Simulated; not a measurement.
## CaGeP2O8 — ⁷³Ge nuclear quadrupole resonance

Cell: a Materials Project structure (computed, not necessarily an observed phase), atoms as given.

```cif
data_CaGeP2O8
_symmetry_space_group_name_H-M 'C2/c'
_symmetry_Int_Tables_number 15
_cell_length_a 15.9414
_cell_length_b 5.1713
_cell_length_c 7.8402
_cell_angle_alpha 90.000
_cell_angle_beta 116.845
_cell_angle_gamma 90.000
loop_
_atom_site_label
_atom_site_type_symbol
_atom_site_symmetry_multiplicity
_atom_site_Wyckoff_symbol
_atom_site_fract_x
_atom_site_fract_y
_atom_site_fract_z
Ca Ca 4 e 0.5000 0.2845 0.7500
Ge Ge 4 d 0.2500 0.2500 0.5000
P P 8 f 0.6413 0.2465 0.2532
O9 O 8 f 0.1526 0.9912 0.3825
O13 O 8 f 0.6487 0.9939 0.3718
O17 O 8 f 0.7261 0.2450 0.2086
O21 O 8 f 0.5443 0.2600 0.0868
```

One atom of each set is listed; the run and its k-mesh use a cell of 24 atoms with edges of 8.38, 8.38, 7.84 Å.

Method: Kohn–Sham DFT, r2SCAN, plane waves and PAW, scalar-relativistic, 500 eV cutoff, Γ-centred 5×5×3 k-points, Fermi–Dirac smearing 0.02 eV.

⁷³Ge: I = 9/2, Q = -196.0 mb (year-2017 value). Static lattice, zero field.

Problem. Predict the zero-field ⁷³Ge lines of each site.

Solution. For I = 9/2 and η = 0 the lines are |C_Q|/24 times 1, 2, 3 and 4; η shifts the lowest up most. At large η the states mix, and weaker lines appear at sums of the main ones; lines under 5 % of the strongest are left out.

```json
{"site": "Ge", "atoms": "2", "V_zz (10²¹ V/m²)": "-5.75", "C_Q (MHz)": "27.2", "η": "0.24", "line frequencies (MHz)": "1.61, 2.15, 3.37, 3.77, 4.52"}
```

At this cell the r2SCAN pressure is -6 GPa, so with r2SCAN the cell would shrink if it were relaxed. The entry's cell may itself be off. The largest force is 0.5 eV/Å, so the atoms aren't at the calculated equilibrium and relaxing them would move these values.

Hardware: 1 thread of Intel Xeon 6975P-C (Granite Rapids) (x86_64; 16 cores open to the job, memory cap 2.5 GiB, no GPU), a shared host with a load of 0.6 a core. Wall time 86 s, CPU time 86 s, peak memory 2 GiB.
